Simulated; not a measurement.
Bands of SrAlSiH

```
CELL_PARAMETERS angstrom
4.22939 0.00000 0.00000
-2.11470 3.66276 0.00000
0.00000 0.00000 4.96478
ATOMIC_POSITIONS crystal
Sr 0.00000 0.00000 0.00018
Al 0.66667 0.33333 0.46043
Si 0.33333 0.66667 0.55473
H 0.66667 0.33333 0.10765
```

Atom numbers follow the list: Sr1, Al2, Si3, H4.

Structure from Materials Project entry mp-570485 (possibly hypothetical), not relaxed further.

All numbers below come from DFT, PBE, all-electron LAPW, scalar-relativistic.

Settings: a Γ-centred 7×7×5 k mesh, Fermi–Dirac smearing of 0.02 eV, basis error target 1 meV/atom, no spin polarisation.

Points in fractions of the reciprocal vectors of this cell: Γ (0, 0, 0), M (0.5, 0, 0), K (0.333, 0.333, 0), A (0, 0, 0.5), L (0.5, 0, 0.5), H (0.333, 0.333, 0.5). The path joins them by straight lines in the order Γ–M–K–Γ–A–L–H–A–L; legs that retrace an earlier one aren't tabulated. Energies are in eV from the top of the valence band.

Task: Metal or insulator at this level of theory?

Result: An insulator or semiconductor: gap 0.64 eV, indirect from A (0, 0, 0.5) to M (0.5, 0, 0).

Task: Tabulate bands 23 to 29, counted from the lowest band of the run, along the path.

Result: 
```tsv
k (1/Å)	point	band 23	band 24	band 25	band 26	band 27	band 28	band 29
0.00	Γ	-4.36	-1.37	-0.59	-0.59	1.59	3.00	3.00
0.21		-4.43	-1.39	-1.28	-0.76	1.97	2.85	3.23
0.43		-4.79	-2.42	-1.08	-1.06	1.33	2.77	3.43
0.64		-5.57	-2.98	-1.35	-0.78	0.89	2.26	2.97
0.86	M	-6.23	-3.13	-1.45	-0.63	0.64	2.24	2.87
0.98		-6.21	-3.14	-1.79	-0.61	0.90	2.26	2.82
1.11		-6.17	-3.22	-2.33	-0.62	1.14	2.41	3.18
1.23		-6.17	-3.43	-2.58	-0.66	1.15	2.64	3.78
1.35	K	-6.21	-3.56	-2.63	-0.67	1.12	2.78	3.90
1.60		-5.73	-3.11	-2.52	-0.69	1.39	2.40	3.44
1.85		-4.94	-2.47	-1.80	-0.93	2.23	2.39	2.54
2.10		-4.46	-1.53	-1.27	-0.87	2.27	2.42	3.50
2.34	Γ	-4.36	-1.37	-0.59	-0.59	1.59	3.00	3.00
2.50		-4.61	-1.15	-0.55	-0.55	1.68	2.70	2.70
2.66		-5.14	-0.67	-0.43	-0.43	1.92	2.25	2.25
2.82		-5.64	-0.29	-0.29	-0.21	1.95	1.95	2.12
2.98	A	-5.85	-0.23	-0.23	0.00	1.85	1.85	2.13
3.19		-5.71	-1.40	-0.62	-0.31	1.87	2.41	2.83
3.40		-5.38	-2.91	-1.21	-0.92	1.64	3.22	3.29
3.62		-5.32	-3.82	-1.61	-1.33	1.45	3.38	4.18
3.83	L	-5.60	-3.95	-1.75	-1.46	1.39	3.21	4.55
3.96		-5.63	-3.93	-1.98	-1.41	1.76	3.08	4.60
4.08		-5.73	-3.86	-2.41	-1.30	2.53	2.83	4.69
4.21		-5.89	-3.78	-2.76	-1.19	2.32	3.71	4.80
4.33	H	-6.00	-3.75	-2.88	-1.14	2.16	4.28	4.87
4.58		-5.53	-3.78	-2.53	-1.22	2.67	3.52	4.25
4.82		-5.30	-3.17	-1.79	-0.96	2.46	3.29	3.41
5.07		-5.66	-1.61	-0.83	-0.34	2.01	2.45	2.87
5.32	A	-5.85	-0.23	-0.23	0.00	1.85	1.85	2.13
```

Kohn–Sham gaps of semilocal functionals usually fall short of measured ones.

Cost: the run behind this (4 atoms in its input) took 59 s of wall time on one thread (processor not recorded). Command: `dft run input.yaml --threads 1 --pin off --max-ram 3072MiB --backend cpu --events-out ev --progress --plain --runs-dir out`. The program was a development build.
